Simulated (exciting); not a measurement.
Write the native input for exciting sodium that does the following.

* Task: single point
* Functional: PBE
* Potentials or basis: all-electron LAPW+lo, shipped species files, valence relativity iora*
* rgkmax: 7.8
* k mesh: 8 × 8 × 8
* Occupations: gaussian, width 0.05 eV
* Spin: no spin polarisation
* outputlevel: high
* gmaxvr (cutoff of density and potential): 14 1/bohr
* lmaxapw (and lmaxmat): 10
* lmaxvr: 8
* nempty: 10
* Valence relativity: iora*
* epsengy: 1e-05 Ha
* epspot: 1e-05 Ha
* maxscl: 60
* Muffin-tin radii: Sn 2.3, P 2.0 bohr

SnP:

```
CELL_PARAMETERS angstrom
0.00000 2.77934 2.77934
2.77934 0.00000 2.77934
2.77934 2.77934 0.00000
ATOMIC_POSITIONS crystal
Sn 0.50000 0.50000 0.50000
P 0.00000 0.00000 0.00000
```

The cell comes from a database or a generator and needn't be the stable form of this composition.

These files were run (other wordings do the same):

input.xml

```xml
<input>
  <title>SnP</title>
  <structure speciespath="./" tshift="false">
    <crystal scale="1">
      <basevect>0.000000000000 5.252184504615 5.252184504615</basevect>
      <basevect>5.252184504615 0.000000000000 5.252184504615</basevect>
      <basevect>5.252184504615 5.252184504615 0.000000000000</basevect>
    </crystal>
    <species speciesfile="Sn.xml" rmt="2.3">
      <atom coord="0.500000000000 0.500000000000 0.500000000000"/>
    </species>
    <species speciesfile="P.xml" rmt="2">
      <atom coord="0.000000000000 0.000000000000 0.000000000000"/>
    </species>
  </structure>
  <groundstate do="fromscratch" ngridk="8 8 8" rgkmax="7.8" gmaxvr="14" lmaxapw="10" lmaxmat="10" lmaxvr="8" xctype="GGA_PBE" stype="Gaussian" swidth="0.00183747" nempty="10" ValenceRelativity="iora*" epsengy="1e-05" epspot="1e-05" maxscl="60" tforce="true" outputlevel="high"/>
</input>
```

Potentials or basis: all-electron LAPW+lo, shipped species files, valence relativity iora*.

Command:

```bash
$ OMP_NUM_THREADS=1 exciting_smp
```

Results of the run:

```json
{
  "Band gap on the k mesh": "none (metal or under the smearing width)",
  "All electrons inside the program's atomic spheres": "Sn 47.34; P 12.70 (radii Sn 2.3, P 2.0 bohr)"
}
```

Caveat: the log's total energy holds no entropy term; the free energy is that total less TS from the occupations.

It took 77 s on 1 thread of Arm Neoverse V1 (shared host), peak memory 0.14 GiB.
